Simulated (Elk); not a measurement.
## Band table of a virtual crystal with nuclear charges 72.00, 6.90

```
cell (Å)
  0.0000 2.2560 2.2560
  2.2560 0.0000 2.2560
  2.2560 2.2560 0.0000
atom  nuclear charge  fractional position
  1  72.00  0.0000 0.0000 0.0000
  2  6.90  0.5000 0.5000 0.5000
```

The cell is entry 1539404 of the Crystallography Open Database, unrelaxed.

Level of theory: DFT with PBEsol, scalar-relativistic, in Elk 11.2.3 (with local patches); a Γ-centred 12×12×12 k mesh, Fermi–Dirac smearing of 0.054 eV, R·Kmax = 7.5, lmax = 8, sphere radii Hf 2.46, Z=6.90 1.58 bohr, no spin polarisation. all-electron APW+lo with Dirac cores.

This run: nuclear charge of N moved to 6.9.

Fractional nuclear charges stand for the mean of neighbouring elements (virtual-crystal approximation).

Spin–orbit coupling is left out of the bands (the Dirac cores keep it), which matters for the heavy atoms. Elk's basis wasn't converged run by run.

Path points, in fractions of the reciprocal vectors: Γ (0.000, 0.000, 0.000), X (0.500, 0.000, 0.500), U (0.625, 0.250, 0.625), K (0.375, 0.375, 0.750), L (0.500, 0.500, 0.500), W (0.500, 0.250, 0.750). The distance column jumps between branches of the path. Levels in eV from the Fermi level; bands 5 to 21, counted from the lowest band of the run. The gap is zero.

```
# k(1/Å) point b5 b6 b7 b8 b9 b10 b11 b12 b13 b14 b15 b16 b17 b18 b19 b20 b21
0.000 Γ -16.96 -12.47 -12.47 -12.47 -12.44 -12.33 -12.33 -12.33 -2.50 -2.50 -2.50 -0.23 -0.23 -0.23 2.11 2.11 2.37
0.199 - -16.81 -12.46 -12.46 -12.46 -12.43 -12.34 -12.34 -12.34 -3.47 -2.75 -2.75 -0.50 0.29 0.29 2.20 2.40 3.44
0.398 - -16.40 -12.45 -12.45 -12.44 -12.42 -12.35 -12.35 -12.35 -5.03 -3.13 -3.13 -1.16 1.43 1.43 2.46 2.75 5.75
0.597 - -15.94 -12.44 -12.44 -12.41 -12.40 -12.36 -12.36 -12.36 -6.18 -3.37 -3.37 -1.95 2.81 2.81 2.86 3.31 7.96
0.796 - -15.65 -12.43 -12.43 -12.39 -12.38 -12.37 -12.37 -12.36 -6.57 -3.44 -3.44 -2.68 3.34 4.05 4.14 4.14 9.39
0.995 - -15.63 -12.42 -12.42 -12.39 -12.38 -12.38 -12.37 -12.36 -6.19 -3.38 -3.38 -3.24 3.81 4.91 5.15 5.15 9.66
1.194 - -15.74 -12.42 -12.42 -12.40 -12.38 -12.38 -12.37 -12.36 -5.48 -3.60 -3.28 -3.28 4.17 5.68 5.68 5.74 8.86
1.393 X -15.79 -12.42 -12.42 -12.41 -12.38 -12.37 -12.37 -12.36 -5.11 -3.72 -3.23 -3.23 4.31 5.82 5.82 6.13 8.24
1.557 - -15.72 -12.42 -12.42 -12.41 -12.38 -12.37 -12.37 -12.36 -5.13 -4.31 -3.45 -2.66 4.70 5.55 5.68 6.34 8.24
1.721 - -15.51 -12.42 -12.41 -12.40 -12.38 -12.37 -12.36 -12.35 -5.18 -5.17 -3.99 -1.77 4.94 5.29 5.70 6.65 8.47
1.885 U -15.24 -12.43 -12.40 -12.39 -12.38 -12.37 -12.36 -12.33 -6.08 -5.24 -4.61 -0.61 4.21 4.70 6.48 7.03 9.29
2.738 K -15.24 -12.43 -12.40 -12.39 -12.38 -12.37 -12.36 -12.33 -6.08 -5.24 -4.61 -0.61 4.21 4.70 6.48 7.03 9.29
2.922 - -14.94 -12.43 -12.40 -12.39 -12.38 -12.36 -12.36 -12.28 -6.96 -5.27 -5.19 0.99 3.39 3.87 5.89 8.52 10.45
3.107 - -14.81 -12.42 -12.40 -12.39 -12.38 -12.37 -12.35 -12.26 -7.45 -5.53 -5.18 2.61 2.67 2.97 5.17 9.39 9.71
3.292 - -14.95 -12.41 -12.41 -12.38 -12.38 -12.38 -12.35 -12.30 -7.38 -5.56 -4.95 1.89 2.10 3.71 4.52 7.85 9.11
3.476 - -15.35 -12.43 -12.40 -12.40 -12.39 -12.37 -12.37 -12.34 -6.74 -5.27 -4.54 1.25 1.31 3.43 3.69 6.74 7.83
3.661 - -15.91 -12.44 -12.43 -12.42 -12.41 -12.37 -12.36 -12.34 -5.70 -4.68 -3.98 0.66 0.70 2.27 2.98 5.63 6.09
3.845 - -16.44 -12.46 -12.45 -12.45 -12.43 -12.35 -12.34 -12.34 -4.44 -3.84 -3.32 0.17 0.25 1.05 2.55 4.22 4.30
4.030 - -16.83 -12.46 -12.46 -12.46 -12.43 -12.34 -12.34 -12.34 -3.17 -2.95 -2.75 -0.13 -0.09 0.18 2.27 2.78 2.90
4.215 Γ -16.96 -12.47 -12.47 -12.47 -12.44 -12.33 -12.33 -12.33 -2.50 -2.50 -2.50 -0.23 -0.23 -0.23 2.11 2.11 2.37
4.416 - -16.80 -12.47 -12.46 -12.46 -12.43 -12.34 -12.34 -12.33 -3.22 -2.95 -2.95 0.00 0.02 0.02 2.68 2.68 2.87
4.617 - -16.35 -12.46 -12.44 -12.44 -12.42 -12.35 -12.35 -12.33 -4.61 -3.82 -3.82 0.34 0.63 0.63 4.01 4.04 4.04
4.818 - -15.70 -12.43 -12.42 -12.42 -12.41 -12.37 -12.37 -12.33 -6.07 -4.69 -4.69 0.83 1.51 1.51 5.19 5.68 5.68
5.019 - -15.02 -12.40 -12.40 -12.40 -12.38 -12.38 -12.35 -12.33 -7.36 -5.37 -5.37 1.61 2.56 2.56 5.86 7.32 7.32
5.220 - -14.50 -12.41 -12.41 -12.39 -12.36 -12.36 -12.33 -12.22 -8.33 -5.79 -5.79 2.70 3.53 3.53 5.50 8.73 8.73
5.421 L -14.30 -12.41 -12.41 -12.38 -12.36 -12.36 -12.33 -12.13 -8.71 -5.94 -5.94 3.64 3.95 3.95 4.71 9.40 9.40
5.585 - -14.36 -12.41 -12.41 -12.38 -12.36 -12.36 -12.34 -12.15 -8.56 -5.87 -5.86 3.25 3.48 3.99 5.53 9.28 9.29
5.749 - -14.53 -12.42 -12.41 -12.38 -12.36 -12.36 -12.35 -12.20 -8.13 -5.69 -5.67 2.46 2.98 4.23 6.50 8.89 9.18
5.913 - -14.75 -12.42 -12.40 -12.38 -12.37 -12.36 -12.36 -12.25 -7.51 -5.49 -5.41 1.91 2.35 4.64 6.79 8.19 9.77
6.077 - -14.97 -12.42 -12.40 -12.38 -12.38 -12.37 -12.36 -12.28 -6.81 -5.33 -5.18 1.59 1.81 5.16 6.49 7.37 11.02
6.241 - -15.13 -12.42 -12.40 -12.40 -12.38 -12.38 -12.36 -12.30 -6.17 -5.23 -5.13 1.45 1.51 5.63 6.15 6.69 10.97
6.405 W -15.18 -12.42 -12.41 -12.41 -12.38 -12.38 -12.36 -12.31 -5.85 -5.20 -5.20 1.42 1.42 5.83 6.01 6.41 10.96
6.579 - -15.28 -12.42 -12.41 -12.40 -12.38 -12.38 -12.36 -12.32 -5.51 -5.23 -5.05 -0.03 2.90 5.71 5.83 6.68 10.15
6.753 - -15.50 -12.42 -12.41 -12.40 -12.38 -12.38 -12.36 -12.35 -5.19 -4.74 -4.67 -1.35 4.28 5.25 5.82 6.83 8.78
6.928 - -15.71 -12.42 -12.42 -12.41 -12.38 -12.37 -12.37 -12.36 -5.13 -4.24 -3.70 -2.49 4.68 5.37 5.82 6.39 8.25
7.102 X -15.79 -12.42 -12.42 -12.41 -12.38 -12.37 -12.37 -12.36 -5.11 -3.72 -3.23 -3.23 4.31 5.82 5.82 6.13 8.24
```

The Elk run behind this (2 atoms in its input) took 35 s on one thread of Arm Neoverse V1. Launch command: `OMP_NUM_THREADS=1 elk`. The host was shared, so the time is rough.
